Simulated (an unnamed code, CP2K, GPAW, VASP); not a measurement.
## SiRu: 4 runs at one level of theory

```
Ru Si
1.0
     2.91612    0.00000    0.00000
     0.00000    2.91612    0.00000
     0.00000    0.00000    2.91612
Ru Si
1 1
Cartesian
  0.0000 0.0000 0.0000
  1.4581 1.4581 1.4581
```

The cell comes from a database or a generator and needn't be the stable form of this composition.

Alike in all runs: task single point; functional LDA; k mesh 9 × 9 × 9; occupations gaussian, width 0.02 eV; no spin polarisation; no spin-orbit coupling. LDA stands for any of its common fits. Pressure is positive in compression and, in plane waves, holds the error of the finite cutoff.

```
                                                         program and potentials  plane-wave cutoff (eV)                                                  notes  pressure (GPa)
                                             VASP, LDA PAW files Ru, Si, 500 eV                     500                 6 valence electrons an atom on average           -5.05
                                unnamed, all-electron LAPW, scalar-relativistic                       -                                                      -           -6.14
CP2K, GTH_POTENTIALS Ru GTH-PADE-q16, Si GTH-PADE-q4; TZVP-MOLOPT-PBE-GTH basis                       -  atomic basis; 10 valence electrons an atom on average           -5.58
     GPAW, the program's PAW data sets (release 1.2.1) made for this functional                     600                10 valence electrons an atom on average           -5.28
```

The pressure spans -6.14 (unnamed code, all-electron LAPW, scalar-relativistic) to -5.05 GPa (VASP, LDA PAW files Ru, Si, 500 eV), with all-electron results at -6.14. Rows in atomic bases carry the error of their basis and grid, which can be large.

The functional is the same throughout but for its coding, so the spread measures potentials, basis and numerics; runs on potential files found faulty are left out.

All four calculations put this CsCl-type cell under tension, so LDA favours a smaller volume whichever potential or basis is used. That is the usual direction of LDA overbinding, and it would follow naturally if the cell came from experiment or from a gradient-corrected relaxation, though its origin isn't given. Hybridisation between Ru 4d and Si 3p states makes such silicides stiff, so a small mismatch in lattice parameter already produces a stress of several GPa. For the same reason, the scatter between the codes probably corresponds to only a slight difference in equilibrium lattice parameter.

The valence counts imply that the Ru 4p shell is frozen in the VASP run but active in the GPAW one. Yet these two lie close together, at -5.05 and -5.28 GPa, and both show less tension than the all-electron result of -6.14 GPa. Freezing that shell is therefore unlikely to be the whole reason for the VASP offset. A single volume fixes neither the equilibrium lattice parameter nor the bulk modulus.

How long it took:

|  | VASP | unnamed code | CP2K | GPAW |
| --- | --- | --- | --- | --- |
| wall time | - | 3 s | - | - |
| run on | 1 core | 1 thread | 1 thread | 1 thread |
| processor | Intel Xeon Platinum 8488C (Sapphire Rapids) | AMD EPYC 9R45 (Zen 5) | AMD EPYC 7R43 (Zen 3) | Arm Neoverse V1 |
| launch command | `mpirun -np 1 vasp_std > vasp.out` | `dft run input.yaml --threads 1 --pin off --max-ram 3072MiB --backend cpu --events-out ev --progress --plain --runs-dir out` | `OMP_NUM_THREADS=1 cp2k.psmp -i siru_scf.inp -o siru_scf.out` | `OMP_NUM_THREADS=1 python run.py` |

Time is that of a single run on a host shared with other jobs, which can slow it. A run may also have computed things that aren't shown. The unnamed code was a development build.
